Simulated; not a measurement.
Crystal: CsO2.

```xyz
3
Lattice="-2.2385 2.2385 3.6750 2.2385 -2.2385 3.6750 2.2385 2.2385 -3.6750" Properties=species:S:1:pos:R:3 pbc="T T T"
Cs    0.0000    0.0000    0.0000
O     0.0000    0.0000    4.2711
O     0.0000    0.0000    3.0789
```

Base run:

| Item | Value |
| --- | --- |
| Program | unnamed code |
| Functional | r2SCAN |
| Potentials or basis | built-in PAW |
| Cutoff | 500 eV (not typed: the program's choice for these potentials) |
| k mesh | 8 × 8 × 8 |
| Occupations | fermi-dirac, width 0.05 eV |
| Spin | no spin polarisation |

Its results: band gap on the k mesh none (metal or under the smearing width); pressure 6.1 GPa; largest force 8.919 eV/Å.

Problem. The run is repeated on the same cell with these changes: functional from r2SCAN to LDA; cutoff from 500 eV (not typed: the program's choice for these potentials) to 420 eV (not typed: the program's choice for these potentials). What comes out?

Solution. Band gap on the k mesh none (metal or under the smearing width); pressure 3.0 GPa; largest force 7.796 eV/Å.

Caveats: spin-orbit coupling is left out, which moves the levels of the heavy elements; an odd number of electrons without spin polarisation forces a metal; a magnetic or distorted state may lie lower; the PAW data sets come from PBE, with cores solved anew for the run's functional, which leaves a small shift of forces and pressure.

Wall time of the runs with 3 atoms in the input: LDA band structure, 4.5 s; r2SCAN band structure, 10 s. They ran on 2 threads of Arm Neoverse V2. Launch command: `dft run input.yaml --threads 2 --pin off --max-ram 5632MiB --backend cpu --events-out ev --progress --plain --runs-dir out`. Each time covers all that its run computed. The hosts were shared with other jobs. The program was a development build.
